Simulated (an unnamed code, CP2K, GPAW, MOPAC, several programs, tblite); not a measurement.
## What each method gives for Rb2PdBr6 (Fm-3m)

A 9-atom cell of Rb2PdBr6 started from a crystallographic database, relaxed with r2SCAN in the unnamed code, was computed with several methods. It is cubic, Fm-3m (No. 225); conventional cell a = 10.485 Å, 32.02 Å³ an atom. Around Rb lie 12 Br at 3.71 Å; around Pd lie 6 Br at 2.49 Å; around Br lie 1 Pd at 2.49 Å and 4 Rb at 3.71 Å. The values are computed, spin-unpolarised, and not measurements.

```cif
data_structure
_symmetry_space_group_name_H-M 'Fm-3m'
_symmetry_Int_Tables_number 225
_cell_length_a 10.4850
_cell_length_b 10.4850
_cell_length_c 10.4850
_cell_angle_alpha 90.000
_cell_angle_beta 90.000
_cell_angle_gamma 90.000
_cell_volume 1152.69
loop_
_atom_site_label
_atom_site_type_symbol
_atom_site_symmetry_multiplicity
_atom_site_Wyckoff_symbol
_atom_site_fract_x
_atom_site_fract_y
_atom_site_fract_z
_atom_site_occupancy
Rb1 Rb 8 c 0.25000 0.75000 0.75000 1
Pd1 Pd 4 a 0.00000 0.00000 0.00000 1
Br1 Br 24 e 0.23748 0.00000 0.00000 1
```

Gaps and times are for a single point on this cell; volume and bulk modulus come from each method's own relaxation or energy curve at fixed shape, which is too stiff where a cell has free coordinates or axes. Times are rough, from shared hosts (Arm Neoverse V2), and each method has its own mesh and cell size. A double dagger marks a value from a curve with shape and coordinates held. GFN1-xTB (tblite): levels, charges or heat of formation failed a check of plausibility, so no values are given. PM6 (MOPAC), PM7 (MOPAC), GFN1-xTB (tblite), GFN2-xTB (tblite) treat a cluster of cells at its zone centre, which samples few k points: where these miss a band edge, the gap comes out too large for that reason alone. Gaps from k meshes are read at a limited set of points (mesh, symmetry points, PBE's band edges), so each method's own least gap may be somewhat smaller. xTB and the PM methods were fitted mostly to molecules, and can miss a solid's gap by electronvolts. Minimal bases can be far off for gaps. GLLB-SC's gap includes the derivative discontinuity. d marks a direct gap, i an indirect one (no mark: not told apart), a dash a value that wasn't computed or didn't pass its checks.

```tsv
method	kind	gap (eV)	own volume (Å³/atom)	bulk modulus (GPa)	atoms computed	processor time
GFN1-xTB (tblite)	tight binding	–	–	–	36	–
GFN2-xTB (tblite)	tight binding	1.06	31.52‡	24‡	36	–
light PBE (260 eV, its own mesh)	light plane-wave	0.51 i	–	–	9	3 s
PM7 (MOPAC)	semi-empirical	2.83	32.28‡	63‡	36	–
PM6 (MOPAC)	semi-empirical	5.49	–	–	36	–
PBE	semilocal	0.53 i	33.99	27‡	9	9.5 s
PBE/SZV (CP2K)	small basis	0.05 i	–	–	9	–
r2SCAN	semilocal	0.71 i	32.02	33‡	9	23 s
PBE/DZVP (CP2K)	small basis	0.46 i	33.75‡	27‡	9	–
GLLB-SC (GPAW)	model potential	1.27	–	–	9	–
```

Against r2SCAN (0.71 eV) the nearest gap at the points sampled is that of PBE (-0.18 eV) and the farthest that of PM6 (MOPAC) (+4.78 eV). r2SCAN is only a yardstick of convenience: semilocal gaps usually lie below measured ones, which GLLB-SC and hybrids aim to mend.

Volumes against r2SCAN's: PBE +6.2 %.

The runs are scalar-relativistic, without spin-orbit coupling.
